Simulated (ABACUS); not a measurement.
**AgI under changes of volume**

One of the cells (29.346 Å³/atom); the others are scaled copies at fixed shape and fractional positions:

```xyz
2
Lattice="0.0000 3.0845 3.0845 3.0845 0.0000 3.0845 3.0845 3.0845 0.0000" Properties=species:S:1:pos:R:3 pbc="T T T"
I     3.0845    3.0845    3.0845
Ag    0.0000    0.0000    0.0000
```

Measurements of this composition are mostly on another form, of space group No. 229.

```yaml
Program: ABACUS 3.10.1
Functional: PBE
Potentials_or_basis: PseudoDojo NC SR 0.4.1 PBE standard
Cutoff: 1116 eV
Density_cutoff: 4463 eV
Basis: plane waves
k_mesh: 8 × 8 × 8
Occupations: fermi-dirac, width 0.05 eV
Spin: no spin polarisation
```

```tsv
volume (Å³/atom)	energy over the lowest point (meV/atom)	pressure (GPa)	gap on the mesh (eV)
27.586	?	?	?
28.173	4.86	1.4	0.63
28.759	1.02	0.6	0.68
29.346	0.00	-0.1	0.73
29.933	1.47	-0.8	0.78
30.520	5.14	-1.3	0.83
31.107	10.74	-1.8	0.88
```

Question: What does the run at 27.586 Å³/atom give?

Answer: Energy over the lowest point 11.93 meV/atom; pressure 2.4 GPa; gap on the mesh 0.57 eV.

Worked out: A Birch-Murnaghan fit of order 3 (a polynomial in V^(-2/3)) to the other rows has its minimum at 29.28 Å³/atom with B0 = V·E''(V) = 34 GPa and B' = 5.3. It gives 11.91 meV/atom at 27.586 Å³/atom, against the run's 11.93, and -dE/dV = 2.4 GPa, against 2.4. A straight line through the other rows of the gap, of slope 2.52 eV per unit of ln V, extrapolates to 0.58 eV, against the run's 0.57.

Energies are extrapolated to zero smearing.

Caveats: spin-orbit coupling is left out, which moves the levels of the heavy elements.

A mesh can miss the band edges.

Time and hardware: 7 timed runs behind this (PBE equation of state; inputs of 2 atoms) needed 4 to 4.7 s of wall time each (median 4.6 s), on 4 MPI ranks of AMD EPYC 9R45 (Zen 5). Launch command: `OMP_NUM_THREADS=1 mpirun -np 4 abacus > log`. The hosts were shared, so the times are rough.
